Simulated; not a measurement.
## Gradients around a point defect in Li2S with Te replacing S

Defect: Te replacing S, neutral cell, 24 atoms; a supercell of Li2S (antifluorite type, Fm-3m) built from a computed structure from the Materials Project (it need not be an observed phase), with all atoms left at the host's positions.

Space group Fm-3m (No. 225); a = 11.3407 Å.

```
site  Wyckoff  site symmetry       x       y       z
 Li1      32f            .3m  0.3750  0.3750  0.3750
 Li4      32f            .3m  0.8750  0.6250  0.6250
  Te       4a           m-3m  0.0000  0.0000  0.0000
 S18      24d           m.mm  0.2500  0.2500  0.0000
 S24       4b           m-3m  0.5000  0.5000  0.5000
```

One atom of each set is listed; the run and its k-mesh use a cell of 24 atoms with edges of 8.02, 8.02, 8.02 Å.

All values are calculated (DFT, PBE, plane waves and PAW, scalar-relativistic, 420 eV cutoff, Γ-centred 3×3×3 k-points, Fermi–Dirac smearing 0.01 eV), not measured.

C_Q = eQV_zz/h, which is 24.18 MHz for Q = 1 b and V_zz = 10²¹ V/m²; η = (V_xx − V_yy)/V_zz.

Moments used: Q(7Li) = -40.10 mb; Q(33S) = -69.40 mb. A dash for C_Q marks nuclei without such a moment.

Question: What gradients do the nuclei at and around the defect feel?

Answer: The run is not spin-polarised.

```json
{"site": "Te", "atoms alike": "1", "distance (Å)": "0.00", "V_zz (10²¹ V/m²)": "0.00", "η": "–", "C_Q (MHz)": "–"}
{"site": "Li4", "atoms alike": "8", "distance (Å)": "2.46", "V_zz (10²¹ V/m²)": "0.036", "η": "0.00", "C_Q (MHz)": "-0.035"}
{"site": "S18", "atoms alike": "6", "distance (Å)": "4.01", "V_zz (10²¹ V/m²)": "0.11", "η": "0.91", "C_Q (MHz)": "-0.190"}
{"site": "Li1", "atoms alike": "8", "distance (Å)": "4.70", "V_zz (10²¹ V/m²)": "<0.005", "η": "–", "C_Q (MHz)": "≈0"}
{"site": "S24", "atoms alike": "1", "distance (Å)": "5.67", "V_zz (10²¹ V/m²)": "0.00", "η": "–", "C_Q (MHz)": "0"}
```

In the pure host every site is cubic and has no gradient, so all of these come from the defect and its images; values under about 0.05 can also be numerical noise.

The impurity has 8 Li at 2.46 Å.

The defect repeats with the cell of 24 atoms, so it feels its images. S18, Li1 and S24 lie about as near to a second image as to the first, so V_zz and η there (zeros too) aren't those beside a lone defect. Without spin–orbit coupling the gradients at and beside Te can be off by some per cent, at some sites by more. The neighbours have not yet relaxed around the defect (largest force 0.99 eV/Å), and relaxing can change the values around it severalfold. Where η is near 1 the sign of V_zz means little.

Hardware: 1 thread of Arm Neoverse V1 (aarch64; 8 cores open to the job, memory cap 2.5 GiB, no GPU), a shared host with a load of 0.4 a core. Wall time 18 s, CPU time 18 s, peak memory 0.66 GiB.
